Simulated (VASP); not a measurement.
Input of a VASP 6.6.1 run:

File INCAR:

```
SYSTEM = MgNiGe
  PREC = Accurate
  ENCUT = 600
  EDIFF = 1E-7
  ISMEAR = 1
  SIGMA = 0.1
  LREAL = .FALSE.
  LASPH = .TRUE.
  NELM = 80
  ALGO = Normal
  ISIF = 3
  LWAVE = .FALSE.
  LCHARG = .FALSE.
  METAGGA = R2SCAN
  LMIXTAU = .TRUE.
  IBRION = 2
  NSW = 90
  EDIFFG = -0.005
  KPAR = 4
```

KPOINTS

```
Automatic mesh
0
G
  6 10 6
  0 0 0
```

Contents of POSCAR:

```
MgNiGe                                  
1.0
    6.4413705207     -0.0000000000      0.0000000000
   -0.0000000000      4.0439336106      0.0000000000
    0.0000000000      0.0000000000      6.8732607108
  Mg              Ni              Ge            
     4     4     4
Direct
     0.0034953516531924    0.2500000000000000    0.6884955880187114
     0.4965046483468077    0.7500000000000000    0.1884955880187113
     0.5034953516531924    0.2500000000000000    0.8115044119812886
     0.9965046483468076    0.7500000000000000    0.3115044119812886
     0.3454033802788467    0.2500000000000000    0.4446641131709279
     0.1545966197211533    0.7500000000000000    0.9446641131709279
     0.8454033802788469    0.2500000000000000    0.0553358868290720
     0.6545966197211531    0.7500000000000000    0.5553358868290721
     0.2090798998450464    0.2500000000000000    0.1178828268268481
     0.2909201001549536    0.7500000000000000    0.6178828268268481
     0.7090798998450465    0.2500000000000000    0.3821171731731518
     0.7909201001549535    0.7500000000000000    0.8821171731731519
```

Potentials or basis: VASP PAW PBE potentials, release 64 (Mg, Ni, Ge_d).

Run with:

```console
$ cat potpaw_PBE.64/Mg/POTCAR potpaw_PBE.64/Ni/POTCAR potpaw_PBE.64/Ge_d/POTCAR > POTCAR
$ mpirun -np 4 vasp_std > vasp.out
```

**Question.** What does it give for the relaxed volume?

**Answer.** 14.91 Å³/atom.

**Question.** Predict the band gap on the k mesh.

**Answer.** None (metal or under the smearing width).

**Question.** Predict the relaxed cell.

**Answer.** a = 6.438 Å, b = 4.044 Å, c = 6.872 Å, α = 90.00°, β = 90.00°, γ = 90.00°.

Step by step:
```tsv
step	energy change (eV)	largest force (eV/Å)	pressure (GPa)	volume (Å³)
1	0.0000	0.0087	-0.08	179.04
2	-0.0001	0.0081	0.04	178.85
3	-0.0001	0.0081	0.02	178.88
4	-0.0001	0.0084	0.00	178.89
5	-0.0001	0.0079	0.03	178.88
6	-0.0001	0.0083	0.01	178.88
7	-0.0001	0.0060	0.02	178.88
8	-0.0001	0.0053	0.00	178.89
9	-0.0001	0.0033	0.00	178.90
```

Caveat: the PAW data sets were made with another functional, which shifts forces and pressure a little. Spin polarisation is off, so any magnetic state and its effect on volume and gap are missing.

Cost: the r2SCAN cell relaxation behind this (12 atoms in its input) took 49 min on 4 MPI ranks of Intel Xeon 6975P-C (Granite Rapids). The host was shared, so the time is rough.
